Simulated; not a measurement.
SnPt: frozen-core PAW against all-electron methods

```
CELL_PARAMETERS angstrom
4.10140 0.00000 0.00000
-2.05070 3.55192 0.00000
0.00000 0.00000 5.44050
ATOMIC_POSITIONS crystal
Sn 0.33333 0.66667 0.25000
Sn 0.66667 0.33333 0.75000
Pt 0.00000 0.00000 0.00000
Pt 0.00000 0.00000 0.50000
```

Atom numbers follow the list: Sn1, Sn2, Pt3, Pt4.

The geometry is COD entry 1537667, unchecked; take it as a test cell.

No spin–orbit coupling, which matters for the heavy atoms here.

Methods: DFT, PBE, PAW with the program's default frozen-core files, scalar-relativistic; DFT, PBE, all-electron PAW with datasets made for the crystal, scalar-relativistic; DFT, PBE, all-electron LAPW, scalar-relativistic.

For PAW: a Γ-centred 9×9×6 k mesh, Fermi–Dirac smearing of 0.08 eV, cutoff 420 eV, no spin polarisation. The crystal-made all-electron datasets (AE datasets) take a cutoff of 280 eV at this cell. LAPW targets a basis error of 0.5 meV/atom. The runs share mesh, smearing and spin set-up. Plane-wave (PAW) pressures include the program's estimate of the Pulay term.

Stress and pressure are positive in compression.

Spin–orbit coupling is left out, which moves gradients at and beside heavy atoms by some per cent and at worst by a factor of two.

In a metal, gradients converge slowly with the k mesh: the values move by tens of per cent from one mesh to another, at times in sign, so only the comparison on one mesh counts.

Levels count from the Fermi level.

| quantity | PAW | AE datasets | LAPW |
| --- | --- | --- | --- |
| pressure (GPa) | 7.76 | 7.73 | 7.73 |
| stress xx (GPa) | 7.79 | 7.76 | 7.76 |
| stress zz (GPa) | 7.69 | 7.66 | 7.66 |
| highest filled level at L (eV) | -2.594 | -2.593 | -2.593 |
| lowest empty level at L (eV) | 1.696 | 1.696 | 1.696 |
| highest filled level at Γ (eV) | -1.940 | -1.938 | -1.938 |
| lowest empty level at Γ (eV) | 1.274 | 1.276 | 1.276 |
| field gradient Vzz at Sn1 (10²¹ V/m²) | 6.60 | 6.69 | – |
| field gradient Vzz at Pt3 (10²¹ V/m²) | -16.76 | -17.14 | – |

PAW's pressure differs from the LAPW value by +0.03 GPa.

Timing: 3 timed runs behind this (inputs of 4 atoms) took 44 s to 3.2 min of wall time each, on one thread of Arm Neoverse V1. Launch command: `dft run input.yaml --threads 1 --pin off --max-ram 3072MiB --backend cpu --events-out ev --progress --plain --runs-dir out`. The hosts were shared, and the program was a development build.
